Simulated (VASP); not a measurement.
# SnS (Fm-3m) in VASP: a series of runs

One crystal, SnS, is run at these levels: PBE; tasks: single point, relaxation of cell and atoms.

All numbers are computed with VASP 6.6.1; they aren't measurements. Logs are shortened: lines on timing, memory, paths and dates and some standing lists are left out, and cuts for length are marked.

**1. The structure**

It takes space group Fm-3m (No. 225, cubic). The conventional cell has a = 5.768 Å, b = 5.768 Å, c = 5.768 Å, α = 90.00°, β = 90.00°, γ = 90.00°. Sn (site symmetry m-3m) has 6 S at 2.88 Å as nearest neighbours. S (site symmetry m-3m) is surrounded by 6 Sn at 2.88 Å.

Measurements of this composition are mostly on another form, of space group No. 62.

**2. Single point, PBE (relaxed again under DFT PBE, scalar-relativistic, plane waves, PAW)**

INCAR

```
SYSTEM = SnS
ALGO = Normal
EDIFF = 1E-6
ENCUT = 520
GGA = PE
ISIF = 2
ISMEAR = 0
LASPH = .True.
LCHARG = .False.
LREAL = .False.
LWAVE = .False.
NBANDS = 17
NELM = 100
PREC = Accurate
SIGMA = 0.02
```

KPOINTS

```
k-points
0
Gamma
  8 8 8
  0 0 0
```

POSCAR

```
SnS
1.0
    0.0000000000      2.9222619431      2.9222619431
    2.9222619431      0.0000000000      2.9222619431
    2.9222619431      2.9222619431      0.0000000000
Sn S
1 1
Direct
    0.5000000000      0.5000000000      0.5000000000
    0.0000000000      0.0000000000      0.0000000000
```

Potentials or basis: VASP PAW PBE potentials, release 64 (Sn_d, S).

The run is started by

```
$ cat potpaw_PBE.64/Sn_d/POTCAR potpaw_PBE.64/S/POTCAR > POTCAR
$ mpirun -np 1 vasp_std > vasp.out
```

OUTCAR:

```text
SYSTEM = SnS
   EDIFF = 1E-6
   ENCUT = 520
   GGA = PE
   ISIF = 2
   ISMEAR = 0
   LASPH = .True.
   LREAL = .False.
   NELM = 100
   PREC = Accurate

 ion  position               nearest neighbor table
   1  0.500  0.500  0.500-   2 2.92   2 2.92   2 2.92   2 2.92   2 2.92   2 2.92
   2  0.000  0.000  0.000-   1 2.92   1 2.92   1 2.92   1 2.92   1 2.92   1 2.92

  LATTYP: Found a face centered cubic cell.
 ALAT       =     5.8445238862

  Lattice vectors:

 A1 = (   0.0000000000,   2.9222619431,   2.9222619431)
 A2 = (   2.9222619431,   0.0000000000,   2.9222619431)
 A3 = (   2.9222619431,   2.9222619431,   0.0000000000)

Analysis of symmetry for initial positions (statically):
=====================================================================
 Subroutine PRICEL returns:
 Original cell was already a primitive cell.

 Routine SETGRP: Setting up the symmetry group for a
 face centered cubic supercell.

 Subroutine GETGRP returns: Found 48 space group operations
 (whereof 48 operations were pure point group operations)
 out of a pool of 48 trial point group operations.

The static configuration has the point symmetry O_h .

Analysis of symmetry for dynamics (positions and initial velocities):
=====================================================================
 Subroutine PRICEL returns:
 Original cell was already a primitive cell.

 Routine SETGRP: Setting up the symmetry group for a
 face centered cubic supercell.

 Subroutine GETGRP returns: Found 48 space group operations
 (whereof 48 operations were pure point group operations)
 out of a pool of 48 trial point group operations.

The dynamic configuration has the point symmetry O_h .

 Subroutine INISYM returns: Found 48 space group operations
 (whereof 48 operations are pure point group operations),
 and found     1 'primitive' translations

----------------------------------------------------------------------------------------

                                     Primitive cell

  volume of cell :      49.9100

  direct lattice vectors                    reciprocal lattice vectors
     0.000000000  2.922261943  2.922261943    -0.171100336  0.171100336  0.171100336
     2.922261943  0.000000000  2.922261943     0.171100336 -0.171100336  0.171100336
     2.922261943  2.922261943  0.000000000     0.171100336  0.171100336 -0.171100336

  length of vectors
     4.132702473  4.132702473  4.132702473     0.296354475  0.296354475  0.296354475

  position of ions in fractional coordinates (direct lattice)
     0.500000000  0.500000000  0.500000000
     0.000000000  0.000000000  0.000000000

  ion indices of the primitive-cell ions
   primitive index   ion index
                 1           1
                 2           2

----------------------------------------------------------------------------------------

 KPOINTS: k-points

Automatic generation of k-mesh.
 Grid dimensions read from file:
 generate k-points for:    8    8    8

 Generating k-lattice:

  Cartesian coordinates                     Fractional coordinates (reciprocal lattice)
    -0.021387542  0.021387542  0.021387542     0.125000000  0.000000000  0.000000000
     0.021387542 -0.021387542  0.021387542     0.000000000  0.125000000  0.000000000
     0.021387542  0.021387542 -0.021387542     0.000000000  0.000000000  0.125000000

  Length of vectors
     0.037044309  0.037044309  0.037044309

  Shift w.r.t. Gamma in fractional coordinates (k-lattice)
     0.000000000  0.000000000  0.000000000

 Subroutine IBZKPT returns following result:
 ===========================================

 Found     29 irreducible k-points:

 Following reciprocal coordinates:
            Coordinates               Weight
  0.000000  0.000000  0.000000      1.000000
  0.125000  0.000000  0.000000      8.000000
  0.250000  0.000000  0.000000      8.000000
  0.375000  0.000000  0.000000      8.000000
  0.500000  0.000000  0.000000      4.000000
  0.125000  0.125000  0.000000      6.000000
[... 16 lines left out ...]
  0.500000  0.250000  0.125000     48.000000
 -0.375000  0.250000  0.125000     24.000000
 [... further k-points ...]
   k-points           NKPTS =     29   k-points in BZ     NKDIM =     29   number of bands    NBANDS=     17
   number of dos      NEDOS =    301   number of ions     NIONS =      2
   total plane-waves  NPLWV =  32768
   dimension x,y,z NGX =    32 NGY =   32 NGZ =   32
   dimension x,y,z NGXF=    64 NGYF=   64 NGZF=   64
   ions per type =               1   1
   NGX,Y,Z   is equivalent  to a cutoff of  12.87, 12.87, 12.87 a.u.
   NGXF,Y,Z  is equivalent  to a cutoff of  25.75, 25.75, 25.75 a.u.
 SYSTEM =  SnS
   PREC   = accura    normal or accurate (medium, high low for compatibility)
   ISTART =      0    job   : 0-new  1-cont  2-samecut
   ICHARG =      2    charge: 1-file 2-atom 10-const
   ISPIN  =      1    spin polarized calculation?
   LNONCOLLINEAR =      F non collinear calculations
   LSORBIT =      F    spin-orbit coupling
   LASPH  =      T    aspherical Exc in radial PAW
   ENCUT  =  520.0 eV  38.22 Ry    6.18 a.u.   7.68  7.68  7.68*2*pi/ulx,y,z
   NELM   =    100;   NELMIN=  2; NELMDL= -5     # of ELM steps
   EDIFF  = 0.1E-05   stopping-criterion for ELM
   LREAL  =      F    real-space projection
   EDIFFG = 0.1E-04   stopping-criterion for IOM
   NSW    =      0    number of steps for IOM
   IBRION =     -1    ionic relax: 0-MD 1-quasi-New 2-CG
   NFREE  =      0    steps in history (QN), initial steepest desc. (CG)
   ISIF   =      2    stress and relaxation
   ISYM   =      2    0-nonsym 1-usesym 2-fastsym
   POTIM  = 0.5000    time-step for ionic-motion
   TEBEG  =    0.0;   TEEND  =   0.0 temperature during run
   PSTRESS=    0.0 pullay stress
   NELECT =      20.0000    total number of electrons
   NUPDOWN=      -1.0000    fix difference up-down
   EMIN   =  10.00;   EMAX   =-10.00  energy-range for DOS
   EFERMI =   0.00;   METHOD = LEGACY
   ISMEAR =     0;   SIGMA  =   0.02  broadening in eV -4-tet -1-fermi 0-gaus
   EFERMI_NEDOS =   21; number of points for ismear=-14 and -15
   IALGO  =     38    algorithm
   IMIX   =      4    mixing-type and parameters
     AMIX     =   0.40;   BMIX     =  1.00
     AMIX_MAG =   1.60;   BMIX_MAG =  1.00
  volume/ion in A,a.u.               =      24.95       168.40
  Fermi-wavevector in a.u.,A,eV,Ry     =   1.206949  2.280803 19.819968  1.456727
  Thomas-Fermi vector in A             =   2.342601
   LORBIT       =      0    0 simple, 1 ext, 2 COOP (PROOUT), +10 PAW based schemes
   GGA     = PE    functional components
   LHFCALC =     F    Hartree Fock is set to
   AEXX    =    0.0000 exact exchange contribution
   IVDW    =     0    specifies the selected vdW correction
   LEPSILON=     F    determine dielectric tensor
   LRPA    =     F    only Hartree local field effects (RPA)
 non-spin polarized calculation
 Gauss-broadening in eV      SIGMA  =   0.02
  energy-cutoff  :      520.00
  volume of cell :       49.91
 maximum number of plane-waves:      1363
   NGX = 15   NGY = 15   NGZ = 15

 number of electron      19.9999991 magnetization

 Free energy of the ion-electron system (eV)
  ---------------------------------------------------
  ext. energy  EPLUGINS =         0.00000000
  ---------------------------------------------------
  free energy    TOTEN  =        -8.78293717 eV

  energy without entropy =       -8.78293717  energy(sigma->0) =       -8.78293717

 E-fermi :   6.5467     XC(G=0):  -9.7147

 val. band max:        6.3686881834   @ k =   0.5000   0.0000   0.0000
 cond. band min:       6.8870291928   @ k =   0.5000   0.0000   0.0000
 fundamental gap:      0.5183410094
 Fermi energy:         6.5466504144

 k-point     1 :       0.0000    0.0000    0.0000
  band No.  band energies     occupation
      1     -15.3131      2.00000
      2     -15.3131      2.00000
      3     -15.3131      2.00000
      4     -15.3038      2.00000
      5     -15.3038      2.00000
      6      -7.5098      2.00000
[... 9 lines left out ...]
     16      12.3377      0.00000
     17      14.5252      0.00000

 k-point     2 :       0.1250    0.0000    0.0000
  band No.  band energies     occupation
      1     -15.3126      2.00000
      2     -15.3116      2.00000
      3     -15.3116      2.00000
      4     -15.3040      2.00000
      5     -15.3040      2.00000
      6      -7.3889      2.00000
[... 9 lines left out ...]
     16      12.7357      0.00000
     17      15.6213      0.00000

 k-point     3 :       0.2500    0.0000    0.0000
  band No.  band energies     occupation
      1     -15.3119      2.00000
      2     -15.3119      2.00000
      3     -15.3114      2.00000
      4     -15.3008      2.00000
      5     -15.3008      2.00000
      6      -7.0605      2.00000
[... 9 lines left out ...]
     16      13.6923      0.00000
     17      17.8246      0.00000

 k-point     4 :       0.3750    0.0000    0.0000
  band No.  band energies     occupation
      1     -15.3146      2.00000
      2     -15.3146      2.00000
      3     -15.3103      2.00000
      4     -15.2952      2.00000
      5     -15.2952      2.00000
      6      -6.6560      2.00000
[... 9 lines left out ...]
     16      15.1284      0.00000
     17      18.0257      0.00000

 k-point     5 :       0.5000    0.0000    0.0000
  band No.  band energies     occupation
      1     -15.3159      2.00000
      2     -15.3159      2.00000
      3     -15.3098      2.00000
      4     -15.2927      2.00000
      5     -15.2927      2.00000
      6      -6.4528      2.00000
[... 9 lines left out ...]
     16      16.4265      0.00000
     17      16.7743      0.00000

 k-point     6 :       0.1250    0.1250    0.0000
  band No.  band energies     occupation
      1     -15.3144      2.00000
      2     -15.3096      2.00000
      3     -15.3096      2.00000
      4     -15.3072      2.00000
      5     -15.3023      2.00000
      6      -7.3485      2.00000
[... 9 lines left out ...]
     16      13.5232      0.00000
     17      14.7234      0.00000

 k-point     7 :       0.2500    0.1250    0.0000
  band No.  band energies     occupation
      1     -15.3145      2.00000
      2     -15.3115      2.00000
      3     -15.3079      2.00000
      4     -15.3050      2.00000
      5     -15.2993      2.00000
      6      -7.0884      2.00000
[... 9 lines left out ...]
     16      14.3958      0.00000
     17      16.1128      0.00000

 k-point     8 :       0.3750    0.1250    0.0000
  band No.  band energies     occupation
      1     -15.3167      2.00000
      2     -15.3108      2.00000
      3     -15.3100      2.00000
      4     -15.3001      2.00000
      5     -15.2943      2.00000
      6      -6.7025      2.00000
[... 9 lines left out ...]
     16      15.6886      0.00000
     17      18.0263      0.00000
[... 203 lines left out ...]
      1     -15.3341      2.00000
      2     -15.3194      2.00000
      3     -15.2961      2.00000
      4     -15.2917      2.00000
      5     -15.2903      2.00000
      6      -6.1924      2.00000
[... 9 lines left out ...]
     16      17.8209      0.00000
     17      17.8864      0.00000

 k-point    20 :      -0.3750    0.3750    0.0000
  band No.  band energies     occupation
      1     -15.3296      2.00000
      2     -15.3127      2.00000
      3     -15.2997      2.00000
      4     -15.2954      2.00000
      5     -15.2923      2.00000
      6      -6.1412      2.00000
[... 9 lines left out ...]
     16      16.7997      0.00000
     17      18.8681      0.00000

 k-point    21 :       0.5000    0.5000    0.0000
  band No.  band energies     occupation
      1     -15.3384      2.00000
      2     -15.3222      2.00000
      3     -15.2935      2.00000
      4     -15.2891      2.00000
      5     -15.2891      2.00000
      6      -6.1386      2.00000
[... 9 lines left out ...]
     16      18.5046      0.00000
     17      18.5324      0.00000

 k-point    22 :       0.3750    0.2500    0.1250
  band No.  band energies     occupation
      1     -15.3160      2.00000
      2     -15.3139      2.00000
      3     -15.3064      2.00000
      4     -15.3015      2.00000
      5     -15.2961      2.00000
      6      -6.7966      2.00000
[... 9 lines left out ...]
     16      15.8839      0.00000
     17      16.1502      0.00000

 k-point    23 :       0.5000    0.2500    0.1250
  band No.  band energies     occupation
      1     -15.3196      2.00000
      2     -15.3106      2.00000
      3     -15.3072      2.00000
      4     -15.2985      2.00000
      5     -15.2942      2.00000
      6      -6.4518      2.00000
[... 9 lines left out ...]
     16      16.3297      0.00000
     17      17.6019      0.00000

 k-point    24 :      -0.3750    0.2500    0.1250
  band No.  band energies     occupation
      1     -15.3210      2.00000
      2     -15.3102      2.00000
      3     -15.3045      2.00000
      4     -15.2999      2.00000
      5     -15.2928      2.00000
      6      -6.2865      2.00000
[... 9 lines left out ...]
     16      17.1833      0.00000
     17      17.3978      0.00000

 [... further k-points ...]

------------------------ aborting loop because EDIFF is reached ----------------------------------------

  FORCE on cell =-STRESS in cart. coord.  units (eV):
  Direction    XX          YY          ZZ          XY          YZ          ZX
  --------------------------------------------------------------------------------------
  -------------------------------------------------------------------------------------
  Total       -0.0199967     -0.0199967     -0.0199967      0.0000000     -0.0000000     -0.0000000
  in kB       -0.6419200     -0.6419200     -0.6419200      0.0000000     -0.0000000     -0.0000000
  external PRESSURE =      -0.6419200 kB  Pullay stress =       0.0000000 kB

 VOLUME and BASIS-vectors are now :
 -----------------------------------------------------------------------------
  energy-cutoff  :      520.00
  volume of cell :       49.91
      direct lattice vectors                 reciprocal lattice vectors
     0.000000000  2.922261943  2.922261943    -0.171100336  0.171100336  0.171100336
     2.922261943  0.000000000  2.922261943     0.171100336 -0.171100336  0.171100336
     2.922261943  2.922261943  0.000000000     0.171100336  0.171100336 -0.171100336

 POSITION                                       TOTAL-FORCE (eV/Angst)
 -----------------------------------------------------------------------------------
      2.92226      2.92226      2.92226         0.000000      0.000000      0.000000
      0.00000      0.00000      0.00000         0.000000      0.000000      0.000000
 -----------------------------------------------------------------------------------
    total drift:                                0.000000     -0.000000      0.000000

  FREE ENERGIE OF THE ION-ELECTRON SYSTEM (eV)
  ---------------------------------------------------
  free  energy   TOTEN  =        -8.7829371683 eV

  energy  without entropy=       -8.7829371683  energy(sigma->0) =       -8.78293717
```

It took 7.5 s on 1 thread of Intel Xeon 6975P-C (Granite Rapids), shared host; peak memory 0.18 GiB.

Results:

- Free energy: -8.7829 eV
- Pressure: -0.1 GPa
- Band gap on the k mesh: 0.52 eV, direct

Caveat: spin-orbit coupling is left out, which moves the levels of the heavy elements.

**3. Relaxation of cell and atoms, PBE**

INCAR

```
SYSTEM = SnS
ALGO = Normal
EDIFF = 1E-6
EDIFFG = -0.005
ENCUT = 600
GGA = PE
IBRION = 2
ISIF = 3
ISMEAR = 0
LASPH = .TRUE.
LCHARG = .FALSE.
LREAL = .FALSE.
LWAVE = .FALSE.
NELM = 100
NSW = 70
PREC = Accurate
SIGMA = 0.02
```

KPOINTS

```
k-points
0
G
  8 8 8
  0 0 0
```

POSCAR

```
SnS
1.0
    0.0000000000      2.8841323413      2.8841323413
    2.8841323413      0.0000000000      2.8841323413
    2.8841323413      2.8841323413      0.0000000000
Sn S
1 1
Direct
    0.5000000000      0.5000000000      0.5000000000
    0.0000000000      0.0000000000      0.0000000000
```

Potentials or basis: VASP PAW PBE potentials, release 64 (Sn_d, S).

The run is started by

```
$ cat potpaw_PBE.64/Sn_d/POTCAR potpaw_PBE.64/S/POTCAR > POTCAR
$ mpirun -np 1 vasp_std > vasp.out
```

It took 32 s on 1 thread of Intel Xeon 6975P-C (Granite Rapids), shared host; peak memory 0.21 GiB.

Results (log left out):

| Item | Value |
| --- | --- |
| Free energy | -8.7830 eV |
| Relaxed volume | 24.94 Å³/atom |
| Relaxed cell | a = 4.132 Å, b = 4.132 Å, c = 4.132 Å, α = 60.00°, β = 60.00°, γ = 60.00° |
| Space group after relaxing (to 0.05 Å) | Fm-3m (No. 225) |
| Energy gained by relaxing | 6.7 meV/atom |
| Ionic steps | 7 |
| Pressure after relaxing | 0.0 GPa |
| Band gap on the k mesh | 0.52 eV, direct |

Step by step:
| step | energy change (eV) | largest force (eV/Å) | pressure (GPa) | volume (Å³) |
| --- | --- | --- | --- | --- |
| 1 | 0.0000 | 0.0000 | 2.28 | 47.98 |
| 2 | -0.0125 | 0.0000 | -0.50 | 50.40 |
| 3 | -0.0133 | 0.0000 | -0.03 | 49.91 |
| 4 | -0.0133 | 0.0000 | 0.05 | 49.87 |
| 5 | -0.0133 | 0.0000 | 0.05 | 49.87 |
| 6 | -0.0133 | 0.0000 | 0.07 | 49.87 |
| 7 | -0.0133 | 0.0000 | 0.03 | 49.87 |

Final structure:
```cif
data_structure
_symmetry_space_group_name_H-M 'P 1'
_symmetry_Int_Tables_number 1
_cell_length_a 4.1317
_cell_length_b 4.1317
_cell_length_c 4.1317
_cell_angle_alpha 60.000
_cell_angle_beta 60.000
_cell_angle_gamma 60.000
_cell_volume 49.87
loop_
_atom_site_label
_atom_site_type_symbol
_atom_site_fract_x
_atom_site_fract_y
_atom_site_fract_z
_atom_site_occupancy
Sn1 Sn 0.50000 0.50000 0.50000 1
S1 S 0.00000 0.00000 0.00000 1
```

Levels at points of the mesh, in eV from the valence-band top:
| k point | band 7 | band 8 | band 9 | band 10 | band 11 | band 12 | band 13 | band 14 |
| --- | --- | --- | --- | --- | --- | --- | --- | --- |
| (0.00, 0.00, 0.00) | -4.93 | -2.56 | -2.56 | -2.56 | 4.69 | 4.69 | 4.69 | 5.97 |
| (0.50, 0.00, 0.00) | -8.18 | -2.35 | -2.35 | 0.00 | 0.52 | 1.43 | 1.43 | 8.24 |
| (0.50, 0.50, 0.00) | -5.88 | -5.73 | -3.90 | -3.90 | 3.08 | 5.30 | 5.30 | 5.38 |

Caveat: spin-orbit coupling is left out, which moves the levels of the heavy elements. Zero-point motion and thermal expansion aren't in these numbers.
